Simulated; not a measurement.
Here is a calculation.

input.yaml

```yaml
crystal:
  lattice:
    - [0.0, 2.7255, 2.7255]
    - [2.7255, 0.0, 2.7255]
    - [2.7255, 2.7255, 0.0]
  atoms:
    - { symbol: Se, position: [0.5, 0.5, 0.5] }
    - { symbol: Mg, position: [0.0, 0.0, 0.0] }
kpoints:
  mp_grid: { grid: [8, 8, 8] }
scf:
  occupations: { method: gaussian, width: 0.1 }
hamiltonian:
  xc: pbe
  pseudopotentials: { kind: all_electron, lapw: { basis_error: 0.001 } }
output:
  forces: true
  stress: true
  eigenvalues: true
```

Potentials or basis: all-electron LAPW, scalar-relativistic.

Launch:

```bash
$ dft run input.yaml --threads 1 --pin off --max-ram 3072MiB --backend cpu --events-out ev --progress --plain --runs-dir out
```

(1) Predict the band gap on the k mesh.

(2) Predict the pressure.

Answers

(1) 1.82 eV, indirect (least direct gap 2.60 eV).

(2) 2.0 GPa.

Timing: the PBE single point behind this (2 atoms in its input) took 3.7 s of wall time on one thread of Arm Neoverse V2, with a peak memory of 0.24 GiB. The host was shared, so the time is rough. The program was a development build.
